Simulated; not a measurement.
# LuN (Fm-3m): a series of runs, part 2 of 2

Earlier steps stand in the parts before.

**4. Single point, HSE06 form with a typed share of exact exchange**

input

```
crystal:
  lattice:
    - [0.0, 2.383, 2.383]
    - [2.383, 0.0, 2.383]
    - [2.383, 2.383, 0.0]
  atoms:
    - { symbol: Lu, position: [0.0, 0.0, 0.0] }
    - { symbol: "N", position: [0.5, 0.5, 0.5] }
hamiltonian:
  xc: { exchange: pbe, correlation: pbe, exx: { coeff: 0.3, omega: 0.2 } }
  pseudopotentials: { kind: paw }
kpoints:
  mp_grid: { grid: [5, 5, 5] }
scf:
  occupations: { method: fermi_dirac, width: 0.05 }
output:
  forces: true
  stress: true
  eigenvalues: true
  write_density: true
  write_potential: true
  elf: true
  volumetric_format: npy
```

Potentials or basis: built-in PAW.

Log:

```text
Warning: output.stress: scf.convergence.dr2_threshold = 1e-7 eV (the SCF's general default) is looser than the 2e-10 eV advised for a printed stress (1e-10 eV for each atom of the cell: 2). What an SCF threshold leaves in a stress goes as its square root, and in the free energy as the threshold itself, and one threshold admits the most on a small cell: of the crystals measured, under no hybrid functional and no lock of the moments, on runs that ended without the residual-converged pass, on stresses that held no estimate of that error, the worst erred by over 100 MPa in a component at 1e-7 eV an atom and by under 5 at 1e-10. Set scf.convergence.dr2_threshold to 2e-10 eV or tighter. The threshold is an SCF's pass mark: one that does not reach it within its budget of iterations ends unconverged, or closes short of it on a stop that the run arms, and scf.convergence.dr2_threshold's page says what that costs each kind of run
Warning: output.stress: scf.exx.energy_threshold = 1e-6 eV is looser than the 2e-8 eV advised for a stress under a hybrid functional (1e-8 eV for each atom of the cell: 2). Every SCF of the exchange loop can meet its threshold on dr2 while the loop round them stops early: no threshold on dr2 bounds what that leaves in the stress. Set scf.exx.energy_threshold to 2e-8 eV or tighter. The threshold is the loop's pass mark: a loop that does not reach it within its budget of cycles ends unconverged, and scf.exx.energy_threshold's page has the law
GPUs: using 1 of 1 available (devices: 1).
Engine: dft, x86_64-unknown-linux-gnu
Pseudopotentials: kind: paw
Pseudopotential: Lu, paw, valence charge 25, recommended cutoff 420 eV (normal), Lu.paw
Pseudopotential: N, paw, valence charge 5, recommended cutoff 420 eV (normal), N.paw
Functional definition: unnamed
  parameter a_1 = 0.3
  parameter omega_1 = 0.2/angstrom
  exchange = pbe_x + (-a_1)*pbe_x_sr(omega_1) + a_1*exact_x_sr(omega_1)
  correlation = pbe_c
device memory: the entry about to start is reckoned to put 0.4 GiB on a device that reports 67.3 GiB free (of which the cap on the GPU budget leaves the run 18.0 GiB)
GPU FFT provider: cuFFT
GPU libraries: cuBLAS 13.8.2, cuFFT 12.4.0, cuSOLVER 12.3.4
Crystal: 2 atoms, lattice volume = 27.065 Å³
Basis set: ecut = 420 eV, 531 PW (Γ), exchange–correlation on 48×48×48 points (8 copies of the dense FFT grid, shifted against one another)
Bands: 19, of which v1, the nominal top of the filled ones, is band 15 counted from 1 (14 counted from 0)
Symmetry: 48 space group operations
Space group: Fm-3m (ITA 225), of the structure as read, at distance tolerance 3.0e-5 Å
k-points: 10 of 125
Non-local potential: Lu, projectors of the file, l = 0: 3, l = 1: 2, l = 2: 2, l = 3: 3
Non-local potential: N, projectors of the file, l = 0: 2, l = 1: 2, l = 2: 1
PAW form: soft (Blöchl's): semilocal exchange-correlation on the pseudo side does not see the compensation charge
PAW frozen core: Lu, regenerated for the run's functional, and the local potential with it (the file was generated under x = pbe(κ = 0.804, μ = 0.2195149727645171), c = pbe(β = 0.06672455060314922))
PAW frozen core: N, regenerated for the run's functional, and the local potential with it (the file was generated under x = pbe(κ = 0.804, μ = 0.2195149727645171), c = pbe(β = 0.06672455060314922))
PAW one-centre angular grid: Lu, 590 points (default); XC on 96 Gauss nodes
[... 66 lines left out ...]
hybrid outer 3: dexx = +3.489e-9 eV, tail = 1.08e-8 eV, Δε = 4.79e-4 eV (about 1.82e-4 eV left of the loop's levels), ΔF = 4.63e-28 eV/Å (tail inf)
hybrid SCF converged: 3 outer / 14 inner (+8 warm-up), last move |dexx| = 3.49e-9 eV, tail = 1.08e-8 eV
Stability not checked: this state was not tested for a lower state beside it, because the functional holds exact exchange (a hybrid, or Hartree-Fock), whose exchange loop this test does not read (fock_operator; see scf.lower_state_search)
Free energy (F): -15119.749298 eV
Frozen-core exchange: fock
Harris-Foulkes:  -15119.749298 eV  (|F-HF|=3.18e-9)
Internal energy: -15119.749298 eV  (E = F + TS)
E sigma→0 (E₀):  -15119.749298 eV
Entropy (-TS):   -0.000000 eV (-0.000 meV/atom)
Fermi energy:    16.470866 eV
--- Per-component energies (eV) ---
  E_band       = 69.645057
  E_kinetic    = 548.276004
  E_local      = -6179.183918  (includes V_loc(G=0)·N_el)
  E_nonlocal   = 606.074808
  E_hartree    = 2585.394323
  E_xc         = -211.677058
  E_vxc        = -252.445259  (∫ρ·V_xc dr)
  E_exx        = -144.922689  (= α·E_x^exact, valence–valence)
  E_paw        = -7412.115231  (= ΣΔE_a)
  E_vpaw       = 465.979915  (= ΣTr[D̂ρ^β])
  E_aug_tail   = 0.000166  (compensation charges beyond the density's cutoff)
  E_ewald      = -4913.574726
  E_core_change = 1.979022  (= ΣΔE_core)
  E_smearing   = -0.000000  (= −TS)
  E_closure    = -0.000000  (closes the sum)
  Σ components = -15119.749298   (vs F -15119.749298, Δ=-1.82e-12)
--- Forces (eV/Å), atoms counted from 1 ---
  atom   1  Lu    -0.00000000     0.00000000    -0.00000000
  atom   2  N      0.00000000     0.00000000     0.00000000
  max |Σ_I F_I| component: 5.39e-28 eV/Å
--- Stress (GPa, compression-positive) ---
       -0.955770       0.000000       0.000000
        0.000000      -0.955770       0.000000
       -0.000000       0.000000      -0.955770
  P = ⅓ Tr σ = -0.9558 GPa (-9.558 kbar)
--- Band table (eV; the first three rows and the last of 10) ---
  k-point 0: bands = ["-41.7916", "-10.6605", "-10.6605", "-10.6605", "0.0840", "9.6366", "9.6366", "9.6366", "9.7251", "9.8730", "9.8730", "9.8730", "15.7936", "15.7936", "15.7936", "20.5653", "20.5653", "20.5653", "20.7137"]
  k-point 1: bands = ["-41.7730", "-11.0276", "-10.6853", "-10.6853", "0.8350", "9.6158", "9.6895", "9.6895", "9.7494", "9.8394", "9.8394", "9.8739", "13.4198", "14.5190", "14.5190", "20.7840", "21.6856", "21.6856", "23.0250"]
  k-point 2: bands = ["-41.7427", "-11.5584", "-10.7249", "-10.7249", "2.1254", "9.6908", "9.7771", "9.7771", "9.7952", "9.8251", "9.8251", "9.8752", "10.7078", "13.0773", "13.0773", "22.4387", "24.0730", "24.0730", "24.7382"]
  k-point 9: bands = ["-41.7242", "-11.3294", "-11.0890", "-10.9086", "1.6271", "9.7059", "9.7575", "9.7847", "9.8086", "9.8262", "9.8310", "9.8567", "12.2441", "13.4236", "13.5953", "20.5321", "23.1286", "25.4287", "26.0029"]
```

rho_z.tsv:

```text
# z_ang	rho[e/angstrom^3]
# format = dft-planar-average/11
# lattice	0.000000000	2.383000000	2.383000000
# lattice	2.383000000	0.000000000	2.383000000
# lattice	2.383000000	2.383000000	0.000000000
# sites	2
# site	71	0.000000000	0.000000000	0.000000000
# site	7	2.383000000	2.383000000	2.383000000
0.000000	2.875365e0
0.140420	2.687816e0
0.280839	2.210175e0
0.421259	1.631902e0
0.561678	1.122307e0
0.702098	7.621536e-1
[... 16 lines left out ...]
3.089232	2.210175e0
3.229651	2.687816e0
```

v_z.tsv:

```text
# z_ang	v_es[eV]	v_tot[eV]
# format = dft-planar-average/11
# xc	{"exchange":"pbe","correlation":"pbe","exx":{"coeff":0.3,"omega":0.2}}
# density_cutoff_ev	1680
# datasets	Lu=:simpson_from_first_knot:soft:fock:shift=0	N=:simpson_from_first_knot:soft:fock:shift=0
# lattice	0.000000000	2.383000000	2.383000000
# lattice	2.383000000	0.000000000	2.383000000
# lattice	2.383000000	2.383000000	0.000000000
# sites	2
# site	71	0.000000000	0.000000000	0.000000000
# site	7	2.383000000	2.383000000	2.383000000
0.000000	-2.960159e-1	-1.027367e1
0.140420	1.509845e-1	-9.793914e0
0.280839	1.428200e0	-8.407173e0
0.421259	3.366549e0	-6.286159e0
0.561678	5.711271e0	-3.711474e0
0.702098	8.184036e0	-1.004585e0
[... 16 lines left out ...]
3.089232	1.428200e0	-8.407173e0
3.229651	1.509845e-1	-9.793914e0
```

It took 20 s on 1 × NVIDIA H100 80GB HBM3 with 2 threads of AMD EPYC 7R13 (Zen 3), shared host; peak memory 1.5 GiB.

What came out:

| Item | Value |
| --- | --- |
| Free energy | -15119.7493 eV |
| Pressure | -1.0 GPa |
| Band gap on the k mesh | 1.39 eV, indirect (least direct gap 2.19 eV) |

Caveat: the k mesh is coarse (spacing up to 0.46 Å⁻¹), so the values aren't converged, least of all with exact exchange; odd divisions of the mesh miss points on the zone boundary, where band edges often lie, so the gap on the mesh can be too wide; the pressure holds a Pulay correction of +0.3 GPa for the finite cutoff; spin-orbit coupling is left out, which moves the levels of the heavy elements; the PAW data sets come from PBE, with cores solved anew for the run's functional, which leaves a small shift of forces and pressure; the thresholds are loose for stress.

**5. Single point, HSE06 form with a typed share of exact exchange**

input: that of step 4 with these lines changed.

```diff
@@ -9,3 +9,3 @@
 hamiltonian:
-  xc: { exchange: pbe, correlation: pbe, exx: { coeff: 0.3, omega: 0.2 } }
+  xc: { exchange: pbe, correlation: pbe, exx: { coeff: 0.4, omega: 0.2 } }
   pseudopotentials: { kind: paw }
@@ -19,5 +19 @@
   eigenvalues: true
-  write_density: true
-  write_potential: true
-  elf: true
-  volumetric_format: npy
```

Potentials or basis: built-in PAW.

Log:

```text
Warning: output.stress: scf.convergence.dr2_threshold = 1e-7 eV (the SCF's general default) is looser than the 2e-10 eV advised for a printed stress (1e-10 eV for each atom of the cell: 2). What an SCF threshold leaves in a stress goes as its square root, and in the free energy as the threshold itself, and one threshold admits the most on a small cell: of the crystals measured, under no hybrid functional and no lock of the moments, on runs that ended without the residual-converged pass, on stresses that held no estimate of that error, the worst erred by over 100 MPa in a component at 1e-7 eV an atom and by under 5 at 1e-10. Set scf.convergence.dr2_threshold to 2e-10 eV or tighter. The threshold is an SCF's pass mark: one that does not reach it within its budget of iterations ends unconverged, or closes short of it on a stop that the run arms, and scf.convergence.dr2_threshold's page says what that costs each kind of run
Warning: output.stress: scf.exx.energy_threshold = 1e-6 eV is looser than the 2e-8 eV advised for a stress under a hybrid functional (1e-8 eV for each atom of the cell: 2). Every SCF of the exchange loop can meet its threshold on dr2 while the loop round them stops early: no threshold on dr2 bounds what that leaves in the stress. Set scf.exx.energy_threshold to 2e-8 eV or tighter. The threshold is the loop's pass mark: a loop that does not reach it within its budget of cycles ends unconverged, and scf.exx.energy_threshold's page has the law
GPUs: using 1 of 1 available (devices: 1).
[... 5 set-up lines as earlier in the session ...]
  parameter a_1 = 0.4
[... 3 set-up lines as earlier in the session ...]
device memory: the entry about to start is reckoned to put 0.4 GiB on a device that reports 65.0 GiB free (of which the cap on the GPU budget leaves the run 18.0 GiB)
GPU FFT provider: cuFFT
GPU libraries: cuBLAS 13.8.2, cuFFT 12.4.0, cuSOLVER 12.3.4
Crystal: 2 atoms, lattice volume = 27.065 Å³
Basis set: ecut = 420 eV, 531 PW (Γ), exchange–correlation on 48×48×48 points (8 copies of the dense FFT grid, shifted against one another)
Bands: 19, of which v1, the nominal top of the filled ones, is band 15 counted from 1 (14 counted from 0)
[... 2 set-up lines as earlier in the session ...]
k-points: 10 of 125
[... 9 set-up lines as earlier in the session ...]
[... 65 lines left out ...]
hybrid outer 3: dexx = +1.883e-8 eV, tail = 3.83e-9 eV, Δε = 6.51e-4 eV (about 6.79e-5 eV left of the loop's levels)
hybrid SCF converged: 3 outer / 14 inner (+9 warm-up), last move |dexx| = 1.88e-8 eV, tail = 3.83e-9 eV
Stability not checked: this state was not tested for a lower state beside it, because the functional holds exact exchange (a hybrid, or Hartree-Fock), whose exchange loop this test does not read (fock_operator; see scf.lower_state_search)
Free energy (F): -15119.786045 eV
Frozen-core exchange: fock
Harris-Foulkes:  -15119.786045 eV  (|F-HF|=1.46e-11)
Internal energy: -15119.786045 eV  (E = F + TS)
E sigma→0 (E₀):  -15119.786045 eV
Fermi energy:    16.379490 eV
--- Per-component energies (eV) ---
  E_band       = 41.385154
  E_kinetic    = 547.012211
  E_local      = -6178.833614  (includes V_loc(G=0)·N_el)
  E_nonlocal   = 601.065875
  E_hartree    = 2586.327192
  E_xc         = -188.725740
  E_vxc        = -224.022376  (∫ρ·V_xc dr)
  E_exx        = -193.543363  (= α·E_x^exact, valence–valence)
  E_paw        = -7382.116574  (= ΣΔE_a)
  E_vpaw       = 510.595136  (= ΣTr[D̂ρ^β])
  E_aug_tail   = 0.000166  (compensation charges beyond the density's cutoff)
  E_ewald      = -4913.574726
  E_core_change = 2.602521  (= ΣΔE_core)
  E_smearing   = -0.000000  (= −TS)
  E_closure    = 0.000007  (closes the sum)
  Σ components = -15119.786045   (vs F -15119.786045, Δ=-1.82e-12)
--- Forces (eV/Å), atoms counted from 1 ---
  atom   1  Lu    -0.00000000     0.00000000     0.00000000
  atom   2  N      0.00000000     0.00000000     0.00000000
  max |Σ_I F_I| component: 3.55e-26 eV/Å
--- Stress (GPa, compression-positive) ---
       -1.491349      -0.000000       0.000000
       -0.000000      -1.491349      -0.000000
        0.000000      -0.000000      -1.491349
  P = ⅓ Tr σ = -1.4913 GPa (-14.913 kbar)
--- Band table (eV; the first three rows and the last of 10) ---
  k-point 0: bands = ["-43.0841", "-11.4198", "-11.4198", "-11.4198", "-0.7954", "8.4306", "8.4306", "8.4306", "8.5073", "8.6457", "8.6457", "8.6457", "15.4719", "15.4719", "15.4719", "20.8055", "20.8055", "20.8055", "20.9497"]
  k-point 1: bands = ["-43.0645", "-11.8078", "-11.4442", "-11.4442", "-0.0147", "8.4253", "8.4805", "8.4805", "8.5310", "8.6138", "8.6138", "8.6464", "13.0409", "14.1771", "14.1771", "21.0040", "21.9526", "21.9526", "23.3049"]
  k-point 2: bands = ["-43.0327", "-12.3654", "-11.4834", "-11.4834", "1.3190", "8.5302", "8.5542", "8.5542", "8.5875", "8.6006", "8.6006", "8.6476", "10.1973", "12.7036", "12.7036", "22.6771", "24.4195", "24.4195", "25.0459"]
  k-point 9: bands = ["-43.0134", "-12.1198", "-11.8650", "-11.6776", "0.7965", "8.5040", "8.5399", "8.5632", "8.5829", "8.5992", "8.6067", "8.6304", "11.8264", "13.0403", "13.2408", "20.7363", "23.4259", "25.7685", "26.3994"]
```

It took 17 s on 1 × NVIDIA H100 80GB HBM3 with 2 threads of AMD EPYC 7R13 (Zen 3), shared host; peak memory 1.6 GiB.

What came out:

* Free energy: -15119.7860 eV
* Pressure: -1.5 GPa
* Band gap on the k mesh: 1.85 eV, indirect (least direct gap 2.67 eV)

Caveat: the k mesh is coarse (spacing up to 0.46 Å⁻¹), so the values aren't converged, least of all with exact exchange; odd divisions of the mesh miss points on the zone boundary, where band edges often lie, so the gap on the mesh can be too wide; the pressure holds a Pulay correction of +0.3 GPa for the finite cutoff; spin-orbit coupling is left out, which moves the levels of the heavy elements; the PAW data sets come from PBE, with cores solved anew for the run's functional, which leaves a small shift of forces and pressure; the thresholds are loose for stress.

**6. Overview**

| share of exact exchange | gap on the mesh (eV) | pressure (GPa) |
| --- | --- | --- |
| 0.2 | 0.94 | -0.5 |
| 0.25 | 1.16 | -0.7 |
| 0.3 | 1.39 | -1.0 |
| 0.4 | 1.85 | -1.5 |

Alike in all rows: task single point; level HSE06 form with a typed share of exact exchange; potentials or basis built-in PAW; no spin polarisation; cell as given; k mesh 5 × 5 × 5; cutoff (eV) 420; smearing fermi-dirac 0.05 eV; the mesh is coarse, so values aren't converged.

Caveats: all runs use coarse meshes; odd divisions of the mesh miss points on the zone boundary, where band edges often lie, so the gap on the mesh can be too wide; spin-orbit coupling is left out, which moves the levels of the heavy elements; the PAW data sets come from PBE, with cores solved anew for the run's functional, which leaves a small shift of forces and pressure; the thresholds are loose for stress.

Absolute energies hang on the potentials; compare differences alone.
